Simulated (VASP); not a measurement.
# LiAu (Pm-3m) in VASP: notebook

Runs on LiAu. Level: r2SCAN. Tasks: single point.

Program: VASP 6.6.1. These are calculated values, not measurements. Logs are shortened: lines on timing, memory, paths and dates and some standing lists are left out, and cuts for length are marked.

## (1) The crystal as given

Symmetry: Pm-3m, No. 221, cubic system. The conventional cell has a = 3.084 Å, b = 3.084 Å, c = 3.084 Å, α = 90.00°, β = 90.00°, γ = 90.00°. Li (site symmetry m-3m) is surrounded by 8 Au at 2.67 Å. Au (site symmetry m-3m) is surrounded by 8 Li at 2.67 Å.

The cell comes from a database or a generator and needn't be the stable form of this composition.

## (2) Single point, r2SCAN

POSCAR reads:

```
LiAu
1.0
    3.0839480000      0.0000000000      0.0000000000
    0.0000000000      3.0839480000      0.0000000000
    0.0000000000      0.0000000000      3.0839480000
Li Au
1 1
Direct
    0.0000000000      0.0000000000      0.0000000000
    0.5000000000      0.5000000000      0.5000000000
```

INCAR.step1 reads:

```
ALGO = Normal
EDIFF = 1E-4
ENCUT = 520
GGA = PE
ISMEAR = 1
LASPH = T
LCHARG = F
LREAL = F
LWAVE = T
NBANDS = 14
NELM = 100
PREC = Accurate
SIGMA = 0.1
```

INCAR.step2 reads:

```
ALGO = Normal
EDIFF = 1E-7
ENCUT = 520
ISIF = 2
ISMEAR = 1
ISTART = 1
LASPH = T
LCHARG = T
LELF = T
LMIXTAU = T
LREAL = F
LVHAR = T
LWAVE = F
METAGGA = R2SCAN
NBANDS = 14
NELM = 100
PREC = Accurate
SIGMA = 0.1
```

KPOINTS reads:

```
k-points
0
Gamma
  8 8 8
```

Potentials or basis: VASP PAW PBE potentials, release 64 (Li_sv, Au).

Launch:

```bash
$ cat potpaw_PBE.64/Li_sv/POTCAR potpaw_PBE.64/Au/POTCAR > POTCAR
$ cp INCAR.step1 INCAR
$ mpirun -np 1 vasp_std > vasp.out
$ cp INCAR.step2 INCAR
$ mpirun -np 1 vasp_std > vasp.out
```

OUTCAR:

```text
EDIFF = 1E-7
   ENCUT = 520
   ISIF = 2
   ISMEAR = 1
   ISTART = 1
   LASPH = T
   LREAL = F
   METAGGA = R2SCAN
   NELM = 100
   PREC = Accurate

 ion  position               nearest neighbor table
   1  0.000  0.000  0.000-   2 2.67   2 2.67   2 2.67   2 2.67   2 2.67   2 2.67   2 2.67   2 2.67

   2  0.500  0.500  0.500-   1 2.67   1 2.67   1 2.67   1 2.67   1 2.67   1 2.67   1 2.67   1 2.67

  LATTYP: Found a simple cubic cell.
 ALAT       =     3.0839480000

  Lattice vectors:

 A1 = (   3.0839480000,   0.0000000000,   0.0000000000)
 A2 = (   0.0000000000,   3.0839480000,   0.0000000000)
 A3 = (   0.0000000000,   0.0000000000,   3.0839480000)

Analysis of symmetry for initial positions (statically):
=====================================================================
 Subroutine PRICEL returns:
 Original cell was already a primitive cell.

 Routine SETGRP: Setting up the symmetry group for a
 simple cubic supercell.

 Subroutine GETGRP returns: Found 48 space group operations
 (whereof 48 operations were pure point group operations)
 out of a pool of 48 trial point group operations.

The static configuration has the point symmetry O_h .

Analysis of symmetry for dynamics (positions and initial velocities):
=====================================================================
 Subroutine PRICEL returns:
 Original cell was already a primitive cell.

 Routine SETGRP: Setting up the symmetry group for a
 simple cubic supercell.

 Subroutine GETGRP returns: Found 48 space group operations
 (whereof 48 operations were pure point group operations)
 out of a pool of 48 trial point group operations.

The dynamic configuration has the point symmetry O_h .

 Subroutine INISYM returns: Found 48 space group operations
 (whereof 48 operations are pure point group operations),
 and found     1 'primitive' translations

----------------------------------------------------------------------------------------

                                     Primitive cell

  volume of cell :      29.3306

  direct lattice vectors                    reciprocal lattice vectors
     3.083948000  0.000000000  0.000000000     0.324259683  0.000000000  0.000000000
     0.000000000  3.083948000  0.000000000     0.000000000  0.324259683  0.000000000
     0.000000000  0.000000000  3.083948000     0.000000000  0.000000000  0.324259683

  length of vectors
     3.083948000  3.083948000  3.083948000     0.324259683  0.324259683  0.324259683

  position of ions in fractional coordinates (direct lattice)
     0.000000000  0.000000000  0.000000000
     0.500000000  0.500000000  0.500000000

  ion indices of the primitive-cell ions
   primitive index   ion index
                 1           1
                 2           2

----------------------------------------------------------------------------------------

 KPOINTS: k-points

Automatic generation of k-mesh.
 Grid dimensions read from file:
 generate k-points for:    8    8    8

 Generating k-lattice:

  Cartesian coordinates                     Fractional coordinates (reciprocal lattice)
     0.040532460  0.000000000  0.000000000     0.125000000  0.000000000  0.000000000
     0.000000000  0.040532460  0.000000000     0.000000000  0.125000000  0.000000000
     0.000000000  0.000000000  0.040532460     0.000000000  0.000000000  0.125000000

  Length of vectors
     0.040532460  0.040532460  0.040532460

  Shift w.r.t. Gamma in fractional coordinates (k-lattice)
     0.000000000  0.000000000  0.000000000

 Subroutine IBZKPT returns following result:
 ===========================================

 Found     35 irreducible k-points:

 Following reciprocal coordinates:
            Coordinates               Weight
  0.000000  0.000000  0.000000      1.000000
  0.125000  0.000000  0.000000      6.000000
  0.250000  0.000000  0.000000      6.000000
  0.375000  0.000000  0.000000      6.000000
  0.500000  0.000000  0.000000      3.000000
  0.125000  0.125000  0.000000     12.000000
[... 16 lines left out ...]
  0.375000  0.375000  0.125000     24.000000
  0.500000  0.375000  0.125000     24.000000
 [... further k-points ...]
   k-points           NKPTS =     35   k-points in BZ     NKDIM =     35   number of bands    NBANDS=     14
   number of dos      NEDOS =    301   number of ions     NIONS =      2
   total plane-waves  NPLWV =  13824
   dimension x,y,z NGX =    24 NGY =   24 NGZ =   24
   dimension x,y,z NGXF=    48 NGYF=   48 NGZF=   48
   ions per type =               1   1
   NGX,Y,Z   is equivalent  to a cutoff of  12.94, 12.94, 12.94 a.u.
   NGXF,Y,Z  is equivalent  to a cutoff of  25.88, 25.88, 25.88 a.u.
 SYSTEM =  unknown system
   PREC   = accura    normal or accurate (medium, high low for compatibility)
   ISTART =      1    job   : 0-new  1-cont  2-samecut
   ICHARG =      0    charge: 1-file 2-atom 10-const
   ISPIN  =      1    spin polarized calculation?
   LNONCOLLINEAR =      F non collinear calculations
   LSORBIT =      F    spin-orbit coupling
   LASPH  =      T    aspherical Exc in radial PAW
   ENCUT  =  520.0 eV  38.22 Ry    6.18 a.u.   5.73  5.73  5.73*2*pi/ulx,y,z
   NELM   =    100;   NELMIN=  2; NELMDL=  0     # of ELM steps
   EDIFF  = 0.1E-06   stopping-criterion for ELM
   LREAL  =      F    real-space projection
   EDIFFG = 0.1E-05   stopping-criterion for IOM
   NSW    =      0    number of steps for IOM
   IBRION =     -1    ionic relax: 0-MD 1-quasi-New 2-CG
   NFREE  =      0    steps in history (QN), initial steepest desc. (CG)
   ISIF   =      2    stress and relaxation
   ISYM   =      2    0-nonsym 1-usesym 2-fastsym
   POTIM  = 0.5000    time-step for ionic-motion
   TEBEG  =    0.0;   TEEND  =   0.0 temperature during run
   PSTRESS=    0.0 pullay stress
   NELECT =      14.0000    total number of electrons
   NUPDOWN=      -1.0000    fix difference up-down
   EMIN   =  10.00;   EMAX   =-10.00  energy-range for DOS
   EFERMI =   0.00;   METHOD = LEGACY
   ISMEAR =     1;   SIGMA  =   0.10  broadening in eV -4-tet -1-fermi 0-gaus
   EFERMI_NEDOS =   21; number of points for ismear=-14 and -15
   IALGO  =     38    algorithm
   IMIX   =      4    mixing-type and parameters
     AMIX     =   0.40;   BMIX     =  1.00
     AMIX_MAG =   1.60;   BMIX_MAG =  1.00
  volume/ion in A,a.u.               =      14.67        98.97
  Fermi-wavevector in a.u.,A,eV,Ry     =   1.279412  2.417738 22.271314  1.636895
  Thomas-Fermi vector in A             =   2.411899
   LORBIT       =      0    0 simple, 1 ext, 2 COOP (PROOUT), +10 PAW based schemes
   METAGGA = R2SCAN    functional components
   LHFCALC =     F    Hartree Fock is set to
   AEXX    =    0.0000 exact exchange contribution
   IVDW    =     0    specifies the selected vdW correction
   LEPSILON=     F    determine dielectric tensor
   LRPA    =     F    only Hartree local field effects (RPA)
 non-spin polarized calculation
 Methfessel and Paxton  Order N= 1 SIGMA  =   0.10
  energy-cutoff  :      520.00
  volume of cell :       29.33
 maximum number of plane-waves:       840
 NGX is ok and might be reduce to    24
   NGX = 11   NGY = 11   NGZ = 11

 number of electron      13.9999995 magnetization

 Free energy of the ion-electron system (eV)
  ---------------------------------------------------
  ext. energy  EPLUGINS =         0.00000000
  ---------------------------------------------------
  free energy    TOTEN  =       -54.08291998 eV

  energy without entropy =      -54.08157403  energy(sigma->0) =      -54.08247133

 E-fermi :   6.0924     XC(G=0): -11.6450

 val. band max:        6.0749973689   @ k =   0.5000   0.3750   0.0000
 cond. band min:       6.0939963838   @ k =   0.5000   0.2500   0.1250
 fundamental gap:      0.0189990149
 Fermi energy:         6.0924049516

 k-point     1 :       0.0000    0.0000    0.0000
  band No.  band energies     occupation
      1     -41.0361      2.00000
      2      -1.7635      2.00000
      3       0.4547      2.00000
      4       0.4547      2.00000
      5       2.8673      2.00000
      6       2.8673      2.00000
      7       2.8673      2.00000
      8      13.7162      0.00000
      9      13.7162      0.00000
     10      13.7162      0.00000
     11      20.4410      0.00000
     12      20.4410      0.00000
     13      23.4875      0.00000
     14      28.0477      0.00000

 k-point     2 :       0.1250    0.0000    0.0000
  band No.  band energies     occupation
      1     -41.0351      2.00000
      2      -1.5226      2.00000
      3       0.4954      2.00000
      4       0.6303      2.00000
      5       2.7094      2.00000
      6       2.7094      2.00000
      7       2.8805      2.00000
      8      12.4030      0.00000
      9      14.1787      0.00000
     10      14.1787      0.00000
     11      20.0976      0.00000
     12      21.4569      0.00000
     13      23.7334      0.00000
     14      27.5448      0.00000

 k-point     3 :       0.2500    0.0000    0.0000
  band No.  band energies     occupation
      1     -41.0326      2.00000
      2      -0.9965      2.00000
      3       0.5957      2.00000
      4       1.2991      2.00000
      5       2.3570      2.00000
      6       2.3570      2.00000
      7       2.9127      2.00000
      8       9.9089      0.00000
      9      15.4427      0.00000
     10      15.4427      0.00000
     11      19.3182      0.00000
     12      21.8885      0.00000
     13      24.7034      0.00000
     14      25.0115      0.00000

 k-point     4 :       0.3750    0.0000    0.0000
  band No.  band energies     occupation
      1     -41.0300      2.00000
      2      -0.5998      2.00000
      3       0.6992      2.00000
      4       2.0376      2.00000
      5       2.0376      2.00000
      6       2.7197      2.00000
      7       2.9452      2.00000
      8       7.2786     -0.00000
      9      17.2700      0.00000
     10      17.2700      0.00000
     11      18.6015      0.00000
     12      21.7014      0.00000
     13      22.2099      0.00000
     14      22.2099      0.00000

 k-point     5 :       0.5000    0.0000    0.0000
  band No.  band energies     occupation
      1     -41.0290      2.00000
      2      -0.4735      2.00000
      3       0.7429      2.00000
      4       1.9133      2.00000
      5       1.9133      2.00000
      6       2.9587      2.00000
      7       4.7457      2.00000
      8       4.8635      2.00000
      9      18.3205      0.00000
     10      19.1084      0.00000
     11      19.1084      0.00000
[... 276 lines left out ...]
 k-point    22 :       0.5000    0.2500    0.1250
  band No.  band energies     occupation
      1     -41.0254      2.00000
      2       0.7132      2.00000
      3       1.0524      2.00000
      4       1.6441      2.00000
      5       1.6995      2.00000
      6       2.4000      2.00000
      7       5.1181      2.00000
      8       6.0940      0.97307
      9      13.4740      0.00000
     10      16.0194      0.00000
     11      18.3256      0.00000
     12      19.0393      0.00000
     13      22.1411      0.00000
     14      25.3866      0.00000

 k-point    23 :       0.3750    0.3750    0.1250
  band No.  band energies     occupation
      1     -41.0243      2.00000
      2       0.7414      2.00000
      3       0.9263      2.00000
      4       1.8751      2.00000
      5       1.8856      2.00000
      6       2.8625      2.00000
      7       4.0511      2.00000
      8       8.0802     -0.00000
      9      10.7636      0.00000
     10      15.7532      0.00000
     11      18.3482      0.00000
     12      20.3752      0.00000
     13      21.0676      0.00000
     14      23.8581      0.00000

 k-point    24 :       0.5000    0.3750    0.1250
  band No.  band energies     occupation
      1     -41.0235      2.00000
      2       0.6066      2.00000
      3       1.0225      2.00000
      4       1.7562      2.00000
      5       1.9038      2.00000
      6       3.0997      2.00000
      7       5.6246      2.00000
      8       6.6315     -0.00000
      9      10.2415      0.00000
     10      15.5962      0.00000
     11      18.9064      0.00000
     12      19.6348      0.00000
     13      20.9780      0.00000
     14      23.5676      0.00000

 [... further k-points ...]

------------------------ aborting loop because EDIFF is reached ----------------------------------------

  FORCE on cell =-STRESS in cart. coord.  units (eV):
  Direction    XX          YY          ZZ          XY          YZ          ZX
  --------------------------------------------------------------------------------------
  -------------------------------------------------------------------------------------
  Total        0.0025501      0.0025501      0.0025501     -0.0000000      0.0000000     -0.0000000
  in kB        0.1392962      0.1392962      0.1392962     -0.0000000      0.0000000     -0.0000000
  external PRESSURE =       0.1392962 kB  Pullay stress =       0.0000000 kB

 VOLUME and BASIS-vectors are now :
 -----------------------------------------------------------------------------
  energy-cutoff  :      520.00
  volume of cell :       29.33
      direct lattice vectors                 reciprocal lattice vectors
     3.083948000  0.000000000  0.000000000     0.324259683  0.000000000  0.000000000
     0.000000000  3.083948000  0.000000000     0.000000000  0.324259683  0.000000000
     0.000000000  0.000000000  3.083948000     0.000000000  0.000000000  0.324259683

 POSITION                                       TOTAL-FORCE (eV/Angst)
 -----------------------------------------------------------------------------------
      0.00000      0.00000      0.00000         0.000000      0.000000      0.000000
      1.54197      1.54197      1.54197         0.000000      0.000000      0.000000
 -----------------------------------------------------------------------------------
    total drift:                                0.000000     -0.000000     -0.000000

  FREE ENERGIE OF THE ION-ELECTRON SYSTEM (eV)
  ---------------------------------------------------
  free  energy   TOTEN  =       -54.0829199794 eV

  energy  without entropy=      -54.0815740298  energy(sigma->0) =      -54.08247133
```

Wall time 24 s (1 thread of Intel Xeon 6975P-C (Granite Rapids), shared host); peak memory 0.15 GiB.

Results:

```yaml
Free_energy: -54.0829 eV
Band_gap_on_the_k_mesh: none (metal or under the smearing width)
```

Levels at points of the mesh, in eV from the Fermi level:
```csv
k point,band 4,band 5,band 6,band 7,band 8,band 9,band 10,band 11
"(0.00, 0.00, 0.00)",-5.64,-3.23,-3.23,-3.23,7.62,7.62,7.62,14.35
"(0.50, 0.00, 0.00)",-4.18,-4.18,-3.13,-1.35,-1.23,12.23,13.02,13.02
"(0.50, 0.50, 0.00)",-3.96,-3.96,-2.38,0.13,0.13,1.74,9.51,13.15
"(0.50, 0.50, 0.50)",-5.63,-2.33,-2.33,4.61,4.61,4.61,5.69,8.78
```

Caveat: the cutoff is under 1.25 times the usual one of these potentials, so pressure, stress and relaxed cells hold a basis-set (Pulay) error; the PAW data sets were made with another functional, which shifts forces and pressure a little.

## (3) Single point, r2SCAN

This run uses another cell than the first one, of 15.55 Å³/atom, 1.060 times its volume.

POSCAR reads:

```
LiAu
1.0
    3.1444329245      0.0000000000      0.0000000000
    0.0000000000      3.1444329245      0.0000000000
    0.0000000000      0.0000000000      3.1444329245
Li Au
1 1
Direct
    0.0000000000      0.0000000000      0.0000000000
    0.5000000000      0.5000000000      0.5000000000
```

INCAR.step1 reads:

```
SYSTEM = LiAu
PREC = Accurate ; ENCUT = 520
ISMEAR = 1 ; SIGMA = 0.1
LREAL = .False. ; LASPH = .True.
NELM = 100 ; NBANDS = 14
GGA = PE ; ALGO = Normal
EDIFF = 1E-4 ; LWAVE = .True.
LCHARG = .False.
```

INCAR.step2 reads:

```
SYSTEM = LiAu
PREC = Accurate ; ENCUT = 520
EDIFF = 1E-6 ; ISMEAR = 1
SIGMA = 0.1 ; LREAL = .False.
LASPH = .True. ; NELM = 100
ALGO = Normal ; ISIF = 2
LWAVE = .False. ; LCHARG = .False.
METAGGA = R2SCAN ; LMIXTAU = .True.
NBANDS = 14 ; ISTART = 1
```

KPOINTS reads:

```
Automatic mesh
0
Gamma
  8 8 8
  0 0 0
```

Potentials or basis: VASP PAW PBE potentials, release 64 (Li_sv, Au).

Launch:

```bash
$ cat potpaw_PBE.64/Li_sv/POTCAR potpaw_PBE.64/Au/POTCAR > POTCAR
$ cp INCAR.step1 INCAR
$ mpirun -np 1 vasp_std > vasp.out
$ cp INCAR.step2 INCAR
$ mpirun -np 1 vasp_std > vasp.out
```

It took 20 s on 1 thread of Intel Xeon 6975P-C (Granite Rapids), shared host; peak memory 0.15 GiB.

Results (log left out):

```yaml
Free_energy: -54.0685 eV
Band_gap_on_the_k_mesh: none (metal or under the smearing width)
```

Levels at points of the mesh, in eV from the Fermi level:
```tsv
k point	band 4	band 5	band 6	band 7	band 8	band 9	band 10	band 11
(0.00, 0.00, 0.00)	-5.39	-3.22	-3.22	-3.22	7.37	7.37	7.37	13.80
(0.50, 0.00, 0.00)	-4.07	-4.07	-3.13	-1.37	-1.27	12.02	12.49	12.49
(0.50, 0.50, 0.00)	-3.87	-3.87	-2.45	0.19	0.19	1.40	9.02	12.79
(0.50, 0.50, 0.50)	-5.39	-2.40	-2.40	4.43	4.43	4.43	5.05	8.37
```

Caveat: the cutoff is under 1.25 times the usual one of these potentials, so pressure, stress and relaxed cells hold a basis-set (Pulay) error; the PAW data sets were made with another functional, which shifts forces and pressure a little. The run has no spin-orbit coupling, so splittings on Au are missing.

(Part 1 of 2 ends here.)
